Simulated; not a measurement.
# HgSe (Fm-3m): a series of runs

Aim: see how the results for HgSe move with the level of theory and the settings. Levels: PBEsol, RPBE, PBE. Tasks: relaxation of cell and atoms, single point.

Everything below comes from runs of the program. Logs are shortened: lines on timing, memory, paths and dates and some standing lists are left out, and cuts for length are marked.

**1. The structure**

It takes space group Fm-3m (No. 225, cubic). The conventional cell has a = 5.809 Å, b = 5.809 Å, c = 5.809 Å, α = 90.00°, β = 90.00°, γ = 90.00°. Hg (site symmetry m-3m) is surrounded by 6 Se at 2.90 Å. Around Se (site symmetry m-3m) lie 6 Hg at 2.90 Å.

Measurements of this composition are mostly on another form, of space group No. 216.

**2. Relaxation of cell and atoms, PBEsol**

Input file input.yaml:

```yaml
crystal:
  lattice:
    - [0.0, 2.904612, 2.904612]
    - [2.904612, 0.0, 2.904612]
    - [2.904612, 2.904612, 0.0]
  atoms:
    - { symbol: Hg, position: [0.0, 0.0, 0.0] }
    - { symbol: Se, position: [0.5, 0.5, 0.5] }
hamiltonian:
  xc: pbesol
  pseudopotentials: { kind: paw }
kpoints:
  mp_grid: { grid: [8, 8, 8] }
scf:
  occupations: { method: fermi_dirac, width: 0.05 }
output:
  forces: true
  stress: true
  eigenvalues: true
relax:
  f_tol: 0.01
  max_steps: 40
  cell: { stress_tol: 0.05 }
```

Potentials or basis: built-in PAW.

Launch:

```sh
$ dft run input.yaml --threads 2 --pin off --max-ram 5632MiB --backend cpu --events-out ev --progress --plain --runs-dir out
```

What it wrote:

```text
Warning: RAYON_NUM_THREADS=2 ignored (pool sized by the plan → 2); use --threads N
Engine: dft, aarch64-unknown-linux-gnu
Pseudopotentials: kind: paw
Pseudopotential: Hg, paw, valence charge 20, recommended cutoff 420 eV (normal), Hg.paw
Pseudopotential: Se, paw, valence charge 16, recommended cutoff 420 eV (normal), Se.paw
Functional definition: PBEsol
  exchange = pbesol_x
  correlation = pbesol_c
Crystal: 2 atoms, lattice volume = 49.011 Å³
Basis set: ecut = 420 eV, 941 PW (Γ), exchange–correlation on 60×60×60 points (8 copies of the dense FFT grid, shifted against one another)
Bands: 22, of which v1, the nominal top of the filled ones, is band 18 counted from 1 (17 counted from 0)
Symmetry: 48 space group operations
Space group: Fm-3m (ITA 225), of the structure as read, at distance tolerance 3.7e-5 Å
k-points: 29 of 512
Non-local potential: Hg, projectors of the file, l = 0: 3, l = 1: 2, l = 2: 2, l = 3: 1
Non-local potential: Se, projectors of the file, l = 0: 2, l = 1: 2, l = 2: 3, l = 3: 1
PAW form: soft (Blöchl's): semilocal exchange-correlation on the pseudo side does not see the compensation charge
PAW frozen core: Hg, regenerated for the run's functional, and the local potential with it (the file was generated under x = pbe(κ = 0.804, μ = 0.2195149727645171), c = pbe(β = 0.06672455060314922))
PAW frozen core: Se, regenerated for the run's functional, and the local potential with it (the file was generated under x = pbe(κ = 0.804, μ = 0.2195149727645171), c = pbe(β = 0.06672455060314922))
PAW one-centre angular grid: Hg, 590 points (default); XC on 64 Gauss nodes
PAW one-centre angular grid: Se, 590 points (default); XC on 64 Gauss nodes
Initial density: superposition of atomic densities (neutral atoms: chi_scale 0, normalization atom), corrected by the library's trained network
Initial wavefunctions: pseudopotential atomic-orbital guess
Functional: x = pbesol(κ = 0.804, μ = 0.12345679012345678), c = pbesol(β = 0.046)
SCF iter   1: F=—  HF=-19092.407647 eV  |F-HF|=—  |Δ(HF+E_count)|=         —  Δρ=3.55e-3  dr2=8.74e-3  ethr=1.77e-3  ⟨swp⟩=5.9  Hψ=2696  notcnv=0
preconditioner: auto → LDOS  [metal: Δε(μ)=0.048 eV  Ē_g=10.945 eV  σ=0.050 eV  W_gap=0.23  n_scr=14 (ndim 8)  ℏωp=22.5 eV  f_vac=0.040  D(μ)=1.51/eV (n_scr^D=14)  β→1.0]
SCF iter   2: F=—  HF=-19092.406259 eV  |F-HF|=—  |Δ(HF+E_count)|=   1.39e-3  Δρ=2.17e-3  dr2=1.69e-3  ethr=2.43e-5  ⟨swp⟩=2.0  Hψ=1392  notcnv=0
SCF iter   3: F=—  HF=-19092.405625 eV  |F-HF|=—  |Δ(HF+E_count)|=   6.34e-4  Δρ=5.59e-4  dr2=2.69e-4  ethr=4.69e-6  ⟨swp⟩=2.0  Hψ=1138  notcnv=0
SCF iter   4: F=—  HF=-19092.405527 eV  |F-HF|=—  |Δ(HF+E_count)|=   9.85e-5  Δρ=1.66e-4  dr2=1.69e-5  ethr=7.46e-7  ⟨swp⟩=2.0  Hψ=1041  notcnv=0
SCF iter   5: F=—  HF=-19092.405516 eV  |F-HF|=—  |Δ(HF+E_count)|=   1.03e-5  Δρ=5.07e-5  dr2=1.69e-6  ethr=4.70e-8  ⟨swp⟩=2.0  Hψ=1049  notcnv=0
SCF iter   6: F=-19092.405516 eV  HF=-19092.405516 eV  |F-HF|=5.74e-9  |Δ(HF+E_count)|=   6.39e-7  Δρ=7.50e-6  dr2=2.39e-8  ethr=2.78e-10  ⟨swp⟩=3.0  Hψ=2823  notcnv=0
SCF 1 converged in 6 iterations: F = -19092.405516 eV  dr2 = 2.39e-8
relax step   1: F+E_penalty+E_count = -19092.40551581 eV  Δ(F+E_penalty+E_count) = +0.000e0 eV  max|allowed force component| = 2.917e-30 eV/Å  Δτ_max = 0.0000 Å  P = -4.289 GPa  Ω = 49.011 Å³  (6 SCF iters, dr2 threshold 1.00e-7 eV, accepted)
Crystal: 2 atoms, lattice volume = 43.576 Å³
Basis set: ecut = 420 eV, 869 PW (Γ), exchange–correlation on 60×60×60 points (8 copies of the dense FFT grid, shifted against one another)
Initial density: handed on by an earlier stage of this run
Initial wavefunctions: those handed on with the density
iter 1 solved again at ethr=5.11e-6 eV; its pass at ethr=3.10e-3 eV (dr2=1.84e-3 eV) is discarded
SCF iter   1: F=—  HF=-19092.434340 eV  |F-HF|=—  |Δ(HF+E_count)|=         —  Δρ=2.66e-3  dr2=2.16e-3  ethr=5.11e-6  ⟨swp⟩=2.3  Hψ=3936  notcnv=0
preconditioner: auto → LDOS  [metal: Δε(μ)=0.078 eV  Ē_g=11.586 eV  σ=0.050 eV  W_gap=0.35  n_scr=14 (ndim 8)  ℏωp=23.9 eV  f_vac=0.015  D(μ)=1.32/eV (n_scr^D=14)  β→1.0]
SCF iter   2: F=—  HF=-19092.433974 eV  |F-HF|=—  |Δ(HF+E_count)|=   3.66e-4  Δρ=7.27e-4  dr2=2.04e-4  ethr=5.11e-6  ⟨swp⟩=2.0  Hψ=1273  notcnv=0
SCF iter   3: F=—  HF=-19092.433904 eV  |F-HF|=—  |Δ(HF+E_count)|=   7.02e-5  Δρ=3.92e-4  dr2=5.63e-5  ethr=5.67e-7  ⟨swp⟩=2.0  Hψ=1163  notcnv=0
SCF iter   4: F=—  HF=-19092.433887 eV  |F-HF|=—  |Δ(HF+E_count)|=   1.64e-5  Δρ=1.10e-4  dr2=5.21e-6  ethr=1.56e-7  ⟨swp⟩=2.2  Hψ=931  notcnv=0
SCF iter   5: F=—  HF=-19092.433886 eV  |F-HF|=—  |Δ(HF+E_count)|=   1.45e-6  Δρ=2.54e-5  dr2=2.60e-7  ethr=1.45e-8  ⟨swp⟩=2.0  Hψ=856  notcnv=0
[... 16 lines left out ...]
SCF iter   1: F=—  HF=-19092.455454 eV  |F-HF|=—  |Δ(HF+E_count)|=         —  Δρ=1.55e-4  dr2=8.09e-6  ethr=4.59e-8  ⟨swp⟩=2.7  Hψ=3328  notcnv=0
preconditioner: auto → LDOS  [metal: Δε(μ)=0.054 eV  Ē_g=11.337 eV  σ=0.050 eV  W_gap=0.26  n_scr=14 (ndim 8)  ℏωp=23.3 eV  f_vac=0.024  D(μ)=1.42/eV (n_scr^D=14)  β→1.0]
SCF iter   2: F=—  HF=-19092.455452 eV  |F-HF|=—  |Δ(HF+E_count)|=   1.23e-6  Δρ=4.49e-5  dr2=8.47e-7  ethr=2.25e-8  ⟨swp⟩=3.0  Hψ=1287  notcnv=0
SCF iter   3: F=—  HF=-19092.455452 eV  |F-HF|=—  |Δ(HF+E_count)|=   2.54e-7  Δρ=2.46e-5  dr2=2.27e-7  ethr=5.56e-10  ⟨swp⟩=5.2  Hψ=2875  notcnv=0
SCF iter   4: F=-19092.455452 eV  HF=-19092.455452 eV  |F-HF|=1.53e-8  |Δ(HF+E_count)|=   6.72e-8  Δρ=6.13e-6  dr2=1.79e-8  ethr=5.56e-10  ⟨swp⟩=4.0  Hψ=1958  notcnv=0
SCF 4 converged in 4 iterations: F = -19092.455452 eV  dr2 = 1.79e-8
relax step   4: F+E_penalty+E_count = -19092.45545195 eV  Δ(F+E_penalty+E_count) = -5.643e-4 eV  max|allowed force component| = 6.492e-31 eV/Å  Δτ_max = 0.0000 Å  P = -0.021 GPa  Ω = 45.607 Å³  energy of the carried Pulay correction = +5.932e-4 eV  (4 SCF iters, dr2 threshold 2.00e-7 eV, accepted)
Basis set: ecut = 420 eV, 893 PW (Γ), exchange–correlation on 54×54×54 points (8 copies of the dense FFT grid, shifted against one another)
Initial wavefunctions: pseudopotential atomic-orbital guess (no wavefunctions were taken with the density)
iter 1 solved again at ethr=3.97e-8 eV; its pass at ethr=3.10e-3 eV (dr2=1.43e-5 eV) is discarded
SCF iter   1: F=—  HF=-19092.454803 eV  |F-HF|=—  |Δ(HF+E_count)|=         —  Δρ=1.29e-4  dr2=1.21e-6  ethr=3.97e-8  ⟨swp⟩=3.0  Hψ=4359  notcnv=0
preconditioner: auto → LDOS  [metal: Δε(μ)=0.055 eV  Ē_g=11.338 eV  σ=0.050 eV  W_gap=0.26  n_scr=14 (ndim 8)  ℏωp=23.3 eV  f_vac=0.026  D(μ)=1.42/eV (n_scr^D=14)  β→1.0]
SCF iter   2: F=—  HF=-19092.454791 eV  |F-HF|=—  |Δ(HF+E_count)|=   1.13e-5  Δρ=3.09e-5  dr2=2.78e-7  ethr=3.36e-9  ⟨swp⟩=2.0  Hψ=1163  notcnv=0
SCF iter   3: F=—  HF=-19092.454791 eV  |F-HF|=—  |Δ(HF+E_count)|=   2.34e-7  Δρ=6.99e-6  dr2=2.05e-8  ethr=7.72e-10  ⟨swp⟩=2.0  Hψ=1163  notcnv=0
SCF iter   4: F=—  HF=-19092.454791 eV  |F-HF|=—  |Δ(HF+E_count)|=   1.41e-8  Δρ=1.86e-6  dr2=1.68e-9  ethr=5.68e-11  ⟨swp⟩=2.0  Hψ=1043  notcnv=0
SCF iter   5: F=—  HF=-19092.454791 eV  |F-HF|=—  |Δ(HF+E_count)|=  5.17e-10  Δρ=6.00e-7  dr2=2.33e-10  ethr=4.66e-12  ⟨swp⟩=2.3  Hψ=973  notcnv=0
SCF iter   6: F=-19092.454791 eV  HF=-19092.454791 eV  |F-HF|=7.28e-12  |Δ(HF+E_count)|=  1.13e-10  Δρ=1.51e-7  dr2=7.34e-12  ethr=1.00e-12  ⟨swp⟩=4.0  Hψ=3056  notcnv=0
SCF 5 converged in 6 iterations: F = -19092.454791 eV  dr2 = 7.34e-12
relax step   5: F+E_penalty+E_count = -19092.45479121 eV  Δ(F+E_penalty+E_count) = +6.607e-4 eV  max|allowed force component| = 1.060e-30 eV/Å  Δτ_max = 0.0000 Å  P = -0.016 GPa  Ω = 45.607 Å³  stress off target by 1.55e-2 GPa  SCF on the basis re-selected at this cell (its energy is not comparable with the rows above)  (6 SCF iters)
basis re-selected at this cell: Δ(F+E_penalty+E_count) = +6.607e-4 eV, ΔP = +0.006 GPa vs the last step (what re-selecting the basis moved, of the pressure what is left beyond the Pulay correction that the steps carried, after the strain that the cell walked since its last selection, with what the two solves' SCF thresholds leave and, on support functions, any second-order correction that the steps lacked; it is no measure of the basis error at this ecutwfc). The dense FFT grid was sized anew with the basis: this SCF ran on 27×27×27 points, the steps before it on 30×30×30, so part of this shift can come from that change (see relax.cell in the input reference). This SCF's stress stands 1.55e-2 GPa from its target on what of the cell is left free (relax.cell.stress_tol is 5.00e-2 GPa) and its largest allowed force component is 1.06e-30 eV/Å (relax.f_tol is 1.00e-2 eV/Å): within both
SCF converged after 6 iterations
Free energy (F): -19092.454791 eV
Harris-Foulkes:  -19092.454791 eV  (|F-HF|=7.28e-12)
Internal energy: -19092.444304 eV  (E = F + TS)
E sigma→0 (E₀):  -19092.449548 eV
Entropy (-TS):   -0.010487 eV (-5.243 meV/atom)
Fermi energy:    12.008254 eV
--- Per-component energies (eV) ---
  E_band       = -760.809892
  E_kinetic    = 721.405340
  E_local      = -4830.123712  (includes V_loc(G=0)·N_el)
  E_nonlocal   = -515.065664
  E_hartree    = 2224.140690
  E_xc         = -321.850354
  E_vxc        = -359.260409  (∫ρ·V_xc dr)
  E_paw        = -11668.741762  (= ΣΔE_a)
  E_vpaw       = -226.047235  (= ΣTr[D̂ρ^β])
  E_aug_tail   = 0.000317  (compensation charges beyond the density's cutoff)
  E_ewald      = -4703.546262
  E_core_change = 1.337102  (= ΣΔE_core)
  E_smearing   = -0.010487  (= −TS)
  E_closure    = -0.000000  (closes the sum)
  Σ components = -19092.454791   (vs F -19092.454791, Δ=0.00e0)
--- Forces (eV/Å), atoms counted from 1 ---
  atom   1  Hg    -0.00000000    -0.00000000    -0.00000000
  atom   2  Se    -0.00000000     0.00000000    -0.00000000
  max |Σ_I F_I| component: 2.61e-30 eV/Å
--- Stress (GPa, compression-positive) ---
       -0.015504       0.000000       0.000000
        0.000000      -0.015504       0.000000
        0.000000       0.000000      -0.015504
  P = ⅓ Tr σ = -0.0155 GPa (-0.155 kbar)
--- Band table (eV; the first three rows and the last of 29) ---
  k-point 0: bands = ["-102.6142", "-51.0180", "-51.0180", "-51.0180", "-35.6395", "-35.6395", "-35.6378", "-35.6378", "-35.6378", "-1.8647", "5.3512", "5.3512", "5.3730", "5.3730", "5.3730", "10.6370", "10.7714", "10.7714", "10.7714", "21.1065", "21.1065", "21.1065"]
  k-point 1: bands = ["-102.6142", "-51.0182", "-51.0181", "-51.0181", "-35.6395", "-35.6395", "-35.6378", "-35.6378", "-35.6378", "-1.7315", "5.2618", "5.2618", "5.3350", "5.4125", "5.4125", "8.9390", "10.9575", "10.9575", "12.5095", "19.2181", "20.2142", "20.2142"]
  k-point 2: bands = ["-102.6142", "-51.0187", "-51.0181", "-51.0181", "-35.6394", "-35.6394", "-35.6378", "-35.6377", "-35.6377", "-1.3735", "5.0577", "5.0577", "5.1525", "5.5161", "5.5161", "7.5232", "11.4176", "11.4176", "13.9839", "17.5092", "18.6207", "18.6207"]
  k-point 28: bands = ["-102.6142", "-51.0189", "-51.0189", "-51.0186", "-35.6395", "-35.6393", "-35.6377", "-35.6377", "-35.6375", "-0.7521", "4.9791", "5.3062", "5.3062", "5.7758", "6.1479", "7.8205", "8.3751", "8.3751", "14.0995", "17.5751", "19.2051", "19.2051"]
--- Relaxed structure (4 steps of the walk, 4 accepted, 1 SCFs on fresh bases) ---
  F+E_penalty+E_count = -19092.45479121 eV   max|allowed force component| = 1.060e-30 eV/Å   (the final SCF, on the basis selected at the relaxed cell)
  cell:  # Å, volume = 45.6067 Å³
    - [4.012605516755615e-34, 2.8357383372853002, 2.8357383372853002]
    - [2.8357383372853002, 3.950373602205369e-34, 2.8357383372853002]
    - [2.8357383372853002, 2.8357383372853002, 6.515246797281828e-36]
  atoms:
    - { symbol: Hg, position: [8.288241012860422e-36, -8.978927763932734e-36, -2.2792662785363167e-35] }
    - { symbol: Se, position: [0.5, 0.5, 0.5] }
```

It took 5.7 s on 2 threads of Arm Neoverse V1, shared host; peak memory 0.34 GiB.

Results:

```
Free energy                            : -19092.4548 eV
Relaxed volume                         : 22.80 Å³/atom
Relaxed cell                           : a = 4.010 Å, b = 4.010 Å, c = 4.010 Å, α = 60.00°, β = 60.00°, γ = 60.00°
Space group after relaxing (to 0.05 Å) : Fm-3m (No. 225)
Energy gained by relaxing              : 24.6 meV/atom
Ionic steps                            : 5
Pressure after relaxing                : 0.0 GPa
Band gap on the k mesh                 : none (metal or under the smearing width)
```

The path:
```tsv
step	energy change (eV)	largest force (eV/Å)	volume (Å³)
1	0.0000	0.0000	49.01
2	-0.0284	0.0000	43.58
3	-0.0494	0.0000	45.92
4	-0.0499	0.0000	45.61
5	-0.0493	0.0000	45.61
```

Final structure:
```
Hg Se
1.0
     0.00000    2.83574    2.83574
     2.83574    0.00000    2.83574
     2.83574    2.83574    0.00000
Hg Se
1 1
Direct
  0.00000 0.00000 0.00000
  0.50000 0.50000 0.50000
```

Levels at points of the mesh, in eV from the Fermi level:
```csv
k point,band 14,band 15,band 16,band 17,band 18,band 19,band 20,band 21,band 22
"(0.00, 0.00, 0.00)",-6.64,-6.64,-1.37,-1.24,-1.24,-1.24,9.10,9.10,9.10
"(0.00, 0.00, -0.50)",-6.34,-6.34,-5.40,0.15,0.15,2.51,4.68,4.90,4.90
"(0.00, -0.50, -0.50)",-6.23,-5.68,-4.81,-2.71,-2.71,-2.36,5.90,9.39,10.22
```

Caveat: the plane-wave basis is chosen anew once the cell has moved, so the energies of steps on either side of that aren't comparable; the PAW data sets come from PBE, with cores solved anew for the run's functional, which leaves a small shift of forces and pressure.

**3. Relaxation of cell and atoms, RPBE**

input.yaml, as its differences from that of step 2:

```diff
@@ -9,3 +9,3 @@
 hamiltonian:
-  xc: pbesol
+  xc: rpbe
   pseudopotentials: { kind: paw }
```

Potentials or basis: built-in PAW.

Launch:

```sh
$ dft run input.yaml --threads 2 --pin off --max-ram 5632MiB --backend cpu --events-out ev --progress --plain --runs-dir out
```

Run time: 5.4 s. Hardware: 2 threads of Arm Neoverse V1, shared host; peak memory 0.34 GiB.

It converged, with:

| Item | Value |
| --- | --- |
| Free energy | -19303.2347 eV |
| Relaxed volume | 25.38 Å³/atom |
| Relaxed cell | a = 4.156 Å, b = 4.156 Å, c = 4.156 Å, α = 60.00°, β = 60.00°, γ = 60.00° |
| Space group after relaxing (to 0.05 Å) | Fm-3m (No. 225) |
| Energy gained by relaxing | 4.9 meV/atom |
| Ionic steps | 5 |
| Pressure after relaxing | 0.0 GPa |
| Band gap on the k mesh | none (metal or under the smearing width) |

The path:
| step | energy change (eV) | largest force (eV/Å) | volume (Å³) |
| --- | --- | --- | --- |
| 1 | 0.0000 | 0.0000 | 49.01 |
| 2 | -0.0078 | 0.0000 | 51.49 |
| 3 | -0.0094 | 0.0000 | 50.82 |
| 4 | -0.0094 | 0.0000 | 50.76 |
| 5 | -0.0097 | 0.0000 | 50.76 |

Final structure:
```
CELL_PARAMETERS angstrom
0.00000 2.93879 2.93879
2.93879 0.00000 2.93879
2.93879 2.93879 0.00000
ATOMIC_POSITIONS crystal
Hg 0.00000 0.00000 0.00000
Se 0.50000 0.50000 0.50000
```

Levels at points of the mesh, in eV from the Fermi level:
```tsv
k point	band 16	band 17	band 18	band 19	band 20	band 21
(0.00, 0.00, 0.00)	-1.45	-0.95	-0.95	-0.95	9.14	9.14
(0.00, 0.00, -0.50)	-4.96	0.08	0.08	2.97	4.08	5.19
(0.00, -0.50, -0.50)	-3.94	-2.18	-2.18	-2.05	6.25	9.01
```

Caveat: the plane-wave basis is chosen anew once the cell has moved, so the energies of steps on either side of that aren't comparable; the PAW data sets come from PBE, with cores solved anew for the run's functional, which leaves a small shift of forces and pressure.

**4. Single point, PBE**

input.yaml, as its differences from that of step 3:

```diff
@@ -9,3 +9,3 @@
 hamiltonian:
-  xc: rpbe
+  xc: pbe
   pseudopotentials: { kind: paw }
@@ -19,5 +19 @@
   eigenvalues: true
-relax:
-  f_tol: 0.01
-  max_steps: 40
-  cell: { stress_tol: 0.05 }
```

Launch:

```sh
$ dft run input.yaml --threads 2 --pin off --max-ram 5632MiB --backend cpu --events-out ev --progress --plain --runs-dir out
```

Run time: 0.82 s. Hardware: 2 threads of Arm Neoverse V2, shared host; peak memory 0.32 GiB.

Results (log left out):

| Item | Value |
| --- | --- |
| Free energy | -19282.6569 eV |
| Pressure | -0.4 GPa |
| Band gap on the k mesh | none (metal or under the smearing width) |

Levels at points of the mesh, in eV from the Fermi level:
```
             k point  band 15  band 16  band 17  band 18  band 19  band 20  band 21  band 22
  (0.00, 0.00, 0.00)    -6.36    -1.47    -1.04    -1.04    -1.04     9.12     9.12     9.12
 (0.00, 0.00, -0.50)    -6.12    -5.11     0.10     0.10     2.79     4.25     5.09     5.09
(0.00, -0.50, -0.50)    -5.60    -4.22    -2.34    -2.34    -2.16     6.11     9.09     9.87
```

The run has no spin-orbit coupling, so splittings on Hg are missing.

**5. Summary**

| task | level | cell | gap on the mesh (eV) | pressure (GPa) | relaxed volume (Å³/atom) |
| --- | --- | --- | --- | --- | --- |
| relaxation of cell and atoms | PBEsol | relaxed | none | 0.0 | 22.80 |
| relaxation of cell and atoms | RPBE | relaxed | none | 0.0 | 25.38 |
| single point | PBE | as given | none | -0.4 | - |

Alike in all rows: potentials or basis built-in PAW; no spin polarisation; k mesh 8 × 8 × 8; cutoff (eV) 420; smearing fermi-dirac 0.05 eV.

Caveats: the plane-wave basis is chosen anew once the cell has moved, so the energies of steps on either side of that aren't comparable (some runs); the PAW data sets come from PBE, with cores solved anew for the run's functional, which leaves a small shift of forces and pressure (some runs).

Total energies depend on the potentials used, so only differences within one code and one set of settings carry meaning.
